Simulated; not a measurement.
A plane-wave DFT run (scalar-relativistic PAW potentials unless the input names others): input and command.

```yaml
crystal:
  lattice:
    - [0.0, 2.575705773, 2.575705773]
    - [2.575705773, 0.0, 2.575705773]
    - [2.575705773, 2.575705773, 0.0]
  atoms:
    - { symbol: "y", position: [0.0, 0.0, 0.0] }
basis:
  ecutwfc: 500
kpoints:
  mp_grid: { grid: [14, 14, 14] }
hamiltonian:
  xc: r2scan
scf:
  occupations: { method: gaussian, width: 0.1 }
  max_iter: 80
output:
  forces: true
  eigenvalues: true
  stress: true
```

```bash
dft run input.yaml --threads 1 --pin off --max-ram 2560MiB --backend cpu --events-out ev --progress --plain --runs-dir out
```

Task: What is wrong with this input?

Result: The program refuses it, because of an unknown element (crystal.atoms[0].symbol: "Y" → "y"). With the sound run's settings it is accepted.

Abridged log:
```
Error: YAML parse error: error: line 7 column 17: `y` is not an element symbol (H … Og, case-exact)
 --> <input>:7:17
  |
5 |     - [2.575705773, 2.575705773, 0.0]
6 |   atoms:
7 |     - { symbol: "y", position: [0.0, 0.0, 0.0] }
  |                 ^ `y` is not an element symbol (H … Og, case-exact)
8 | basis:
9 |   ecutwfc: 500
  |
```